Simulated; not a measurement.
NiO:

```
CELL_PARAMETERS angstrom
0.00000 2.08590 2.08590
2.08590 0.00000 2.08590
2.08590 2.08590 0.00000
ATOMIC_POSITIONS crystal
Ni 0.00000 0.00000 0.00000
O 0.50000 0.50000 0.50000
```

Base run:

| Property | Result |
| --- | --- |
| Program | unnamed code |
| Functional | PBEsol |
| Potentials or basis | all-electron LAPW, non-relativistic |
| Cutoff | 378 eV |
| Density cutoff | 1514 eV |
| Basis error allowed | 0.001 eV/atom |
| k mesh | 11 × 11 × 11 |
| Occupations | fermi-dirac, width 0.05 eV |
| Spin | collinear spin, ferromagnetic start |
| Starting moments | [1.0, 0.0] μB |

Its results: pressure -5.8 GPa; net moment 1.41 μB per cell; site moments Ni +1.18; O +0.22 μB.

Problem. After a change of settings the same cell gave: pressure 6.3 GPa; net moment 1.78 μB per cell; site moments Ni +1.48; O +0.29 μB. Which change was it?
A. functional from PBEsol to PBE; potentials or basis from all-electron LAPW, non-relativistic to all-electron LAPW, scalar-relativistic
B. potentials or basis from all-electron LAPW, non-relativistic to all-electron LAPW, scalar-relativistic
C. potentials or basis from all-electron LAPW, non-relativistic to all-electron PAW datasets made for the crystal
D. functional from PBEsol to LDA; potentials or basis from all-electron LAPW, non-relativistic to all-electron LAPW, scalar-relativistic

Solution. A.

Caveats: a cell with one magnetic atom can't hold antiferromagnetic order, which such compounds often take.

Not every run made on this cell is shown here.

Run times: 7 timed runs behind this (inputs of 2 atoms) took 12 to 56 s of wall time each (median 17 s), on 2 threads of Arm Neoverse V2 or Intel Xeon Platinum 8488C (Sapphire Rapids). For example: PBEsol band structure (4 runs), 12 to 17 s each; PBE band structure, 16 s; LDA band structure, 56 s. Each time covers all that its run computed. The hosts were shared, so the times are rough. The program was a development build.
